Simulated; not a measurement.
A run of the program is set up as follows.

input.yaml

```yaml
crystal:
  lattice:
    - [0.0, 2.325, 2.325]
    - [2.325, 0.0, 2.325]
    - [2.325, 2.325, 0.0]
  atoms:
    - { symbol: Zr, position: [0.0, 0.0, 0.0] }
    - { symbol: B, position: [0.5, 0.5, 0.5] }
hamiltonian:
  xc: revpbe
  pseudopotentials: { kind: paw }
kpoints:
  mp_grid: { grid: [10, 10, 10] }
scf:
  occupations: { method: fermi_dirac, width: 0.05 }
output:
  forces: true
  stress: true
  eigenvalues: true
relax:
  f_tol: 0.01
  max_steps: 40
  cell: { stress_tol: 0.05 }
```

Potentials or basis: built-in PAW.

The run is started by

```bash
$ dft run input.yaml --threads 2 --pin off --max-ram 5632MiB --backend cpu --events-out ev --progress --plain --runs-dir out
```

**Question.** What does it give for the relaxed volume?

**Answer.** 14.93 Å³/atom.

**Question.** What does it give for the space group after relaxing (to 0.05 Å)?

**Answer.** Fm-3m (No. 225).

The path:
```tsv
step	energy change (eV)	largest force (eV/Å)	volume (Å³)
1	0.0000	0.0000	25.14
2	-0.4574	0.0000	28.99
3	-0.4683	0.0000	29.65
4	-0.4687	0.0000	29.82
5	-0.4733	0.0000	29.82
6	-0.4733	0.0000	29.85
7	-0.4733	0.0000	29.85
```

Caveat: the volume moved by over 15 %; the plane-wave basis is chosen anew once the cell has moved, so the energies of steps on either side of that aren't comparable; the volume moved by +19 % from the deposited cell, more than functionals usually miss; the PAW data sets come from PBE, with cores solved anew for the run's functional, which leaves a small shift of forces and pressure. revPBE gives volumes clearly too large for solids.

Time and hardware: the revPBE cell relaxation behind this (2 atoms in its input) needed 3.8 s of wall time on 2 threads of Arm Neoverse V2, with a peak memory of 0.3 GiB. The host was shared, so the time is rough. The program was a development build.
